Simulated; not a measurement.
Crystal: Re2C.

```
Re C
1.0
     2.85577    0.00000    0.00000
    -1.42789    2.47317    0.00000
     0.00000    0.00000    9.86286
Re C
4 2
Direct
  0.33333 0.66667 0.89165
  0.66667 0.33333 0.39165
  0.66667 0.33333 0.10835
  0.33333 0.66667 0.60835
  0.66667 0.33333 0.75000
  0.33333 0.66667 0.25000
```

The cell is a database's computed one.

A run of the program on this cell left the log below. Logs are shortened: lines on timing, memory, paths and dates and some standing lists are left out, and cuts for length are marked.

```text
Warning: RAYON_NUM_THREADS=2 ignored (pool sized by the plan → 2); use --threads N
Engine: dft, x86_64-unknown-linux-gnu
Pseudopotentials: kind: paw
Pseudopotential: Re, paw, valence charge 15, recommended cutoff 500 eV (meta_gga), Re.paw
Pseudopotential: C, paw, valence charge 4, recommended cutoff 500 eV (meta_gga), C.paw
Functional definition: r2SCAN
  parameter k0 = 0.174
  parameter k1 = 0.065
  parameter a1 = 4.9479
  exchange = r2scan_x(k0 = k0, k1 = k1, a1 = a1)
  correlation = r2scan_c
Crystal: 6 atoms, lattice volume = 69.660 Å³
Basis set: ecut = 500 eV, 1751 PW (Γ), exchange–correlation on 96×96×288 points (64 copies of the dense FFT grid, shifted against one another)
Bands: 41, of which v1, the nominal top of the filled ones, is band 34 counted from 1 (33 counted from 0)
Symmetry: 24 space group operations
Space group: P63/mmc (ITA 194), of the structure as read, at distance tolerance 4.1e-5 Å
k-points: 32 of 363
Non-local potential: Re, projectors of the file, l = 0: 3, l = 1: 2, l = 2: 2, l = 3: 1
Non-local potential: C, projectors of the file, l = 0: 2, l = 1: 2, l = 2: 1
PAW form: soft (Blöchl's): semilocal exchange-correlation on the pseudo side does not see the compensation charge
PAW frozen core: Re, regenerated for the run's functional (the file was generated under x = pbe(κ = 0.804, μ = 0.2195149727645171), c = pbe(β = 0.06672455060314922))
[... 85 lines left out ...]
  E_closure    = -0.000000  (closes the sum)
  Σ components = -44027.099023   (vs F -44027.099023, Δ=0.00e0)
--- Forces (eV/Å), atoms counted from 1 ---
  atom   1  Re    -0.00000000    -0.00000000    -0.00631994
  atom   2  Re     0.00000000     0.00000000    -0.00631994
  atom   3  Re     0.00000000     0.00000000     0.00631994
  atom   4  Re    -0.00000000    -0.00000000     0.00631994
  atom   5  C     -0.00000000    -0.00000000    -0.00000000
  atom   6  C      0.00000000     0.00000000     0.00000000
  max |Σ_I F_I| component: 3.70e-17 eV/Å
--- Stress (GPa, compression-positive) ---
        0.000023      -0.000000      -0.000000
       -0.000000       0.000023       0.000000
       -0.000000       0.000000      -0.032620
  P = ⅓ Tr σ = -0.0109 GPa (-0.109 kbar)
--- Band table (eV; the first three rows and the last of 32) ---
  k-point 0: bands = ["-59.3664", "-59.3469", "-59.2804", "-59.2606", "-21.2401", "-20.9002", "-20.5251", "-20.3079", "-20.3079", "-20.2763", "-20.2763", "-20.1778", "-20.1778", "-20.1566", "-20.1456", "-20.1456", "7.7038", "8.4141", "12.8953", "14.2593", "16.7620", "17.2529", "18.5914", "18.5914", "19.3028", "19.3028", "20.0320", "20.6384", "20.6384", "20.9088", "20.9088", "21.0344", "21.0344", "21.0651", "23.3751", "23.4170", "23.4170", "23.6123", "23.6123", "24.5745", "25.7093"]
  k-point 1: bands = ["-59.3623", "-59.3527", "-59.2745", "-59.2648", "-21.1802", "-21.0247", "-20.3934", "-20.3013", "-20.3013", "-20.2859", "-20.2859", "-20.2236", "-20.1681", "-20.1681", "-20.1524", "-20.1524", "7.8584", "8.2094", "13.2399", "13.9122", "16.9001", "17.1594", "18.7186", "18.7186", "19.0514", "19.0514", "20.2238", "20.7099", "20.7099", "20.7531", "20.9158", "20.9158", "21.4160", "21.4160", "22.4098", "22.4098", "23.7220", "24.3142", "24.5544", "24.5544", "25.3751"]
  k-point 2: bands = ["-59.3604", "-59.3409", "-59.2774", "-59.2577", "-21.2201", "-20.8848", "-20.5577", "-20.3593", "-20.3383", "-20.3262", "-20.2943", "-20.2380", "-20.2015", "-20.1882", "-20.1555", "-20.1371", "7.9014", "8.5406", "13.2199", "14.5295", "16.9135", "17.0441", "18.4872", "18.7047", "18.9384", "19.3519", "19.8997", "19.9390", "20.7335", "20.7870", "20.8557", "20.9005", "21.0325", "21.2591", "22.1730", "23.4048", "23.5056", "23.6818", "24.6390", "24.8675", "25.7528"]
  k-point 31: bands = ["-59.2629", "-59.2588", "-59.2424", "-59.2383", "-20.9986", "-20.9900", "-20.9355", "-20.9110", "-20.8260", "-20.7940", "-20.6054", "-20.5737", "-20.5048", "-20.4912", "-20.3079", "-20.2788", "10.5363", "10.5676", "15.1871", "15.3757", "16.3233", "16.3333", "16.8097", "16.9230", "18.4623", "18.5272", "18.9271", "18.9716", "20.1628", "20.3456", "21.2106", "21.5650", "22.2112", "23.1400", "24.8862", "25.0876", "25.8389", "25.9959", "26.4001", "26.7142", "26.9581"]
--- Relaxed structure (4 steps of the walk, 3 accepted, 1 SCFs on fresh bases) ---
  F+E_penalty+E_count = -44027.09902299 eV   max|allowed force component| = 6.320e-3 eV/Å   (the final SCF, on the basis selected at the relaxed cell)
  cell:  # Å, volume = 69.0906 Å³
    - [2.8474489489370955, -2.8783216363357064e-11, -2.7024063146496954e-45]
    - [-1.4237244744436204, 2.465963125773215, 2.3152500569705735e-34]
    - [0.0, 3.0776909944139845e-34, 9.839578327310088]
  atoms:
    - { symbol: Re, position: [0.3333333333333333, 0.6666666666666667, 0.8917532291071432] }
    - { symbol: Re, position: [0.6666666666666666, 0.33333333333333337, 0.39175322910714316] }
    - { symbol: Re, position: [0.6666666666666666, 0.33333333333333337, 0.10824677089285695] }
    - { symbol: Re, position: [0.3333333333333333, 0.6666666666666667, 0.608246770892857] }
    - { symbol: C, position: [0.6666666666666666, 0.33333333333333337, 0.7500000000000001] }
    - { symbol: C, position: [0.3333333333333333, 0.6666666666666667, 0.25] }
```

Task: What input gives this log?

Result: Relaxation of cell and atoms with r2SCAN, no spin polarisation. The files as run (others can give the same):

input.yaml
```yaml
crystal:
  lattice:
    - [2.8557741595, 0.0, 0.0]
    - [-1.4278870797, 2.4731729696, 0.0]
    - [0.0, 0.0, 9.86285972]
  atoms:
    - { symbol: Re, position: [0.3333333333, 0.6666666667, 0.89165019] }
    - { symbol: Re, position: [0.6666666667, 0.3333333333, 0.39165019] }
    - { symbol: Re, position: [0.6666666667, 0.3333333333, 0.10834981] }
    - { symbol: Re, position: [0.3333333333, 0.6666666667, 0.60834981] }
    - { symbol: C, position: [0.6666666667, 0.3333333333, 0.75] }
    - { symbol: C, position: [0.3333333333, 0.6666666667, 0.25] }
hamiltonian:
  xc: r2scan
  pseudopotentials: { kind: paw }
kpoints:
  mp_grid: { grid: [11, 11, 3] }
scf:
  occupations: { method: fermi_dirac, width: 0.05 }
output:
  forces: true
  stress: true
  eigenvalues: true
relax:
  f_tol: 0.01
  max_steps: 40
  cell: { stress_tol: 0.05 }
```

Potentials or basis: built-in PAW.
The run is started by
```sh
$ dft run input.yaml --threads 2 --pin off --max-ram 5632MiB --backend cpu --events-out ev --progress --plain --runs-dir out
```

Caveat: the plane-wave basis is chosen anew once the cell has moved, so the energies of steps on either side of that aren't comparable; the PAW data sets come from PBE, with cores solved anew for the run's functional, which leaves a small shift of forces and pressure.

Run time: the r2SCAN cell relaxation behind this (6 atoms in its input) took 13 s on 2 threads of Intel Xeon 6975P-C (Granite Rapids), with a peak memory of 0.64 GiB. The host was shared with other jobs. The program was a development build.
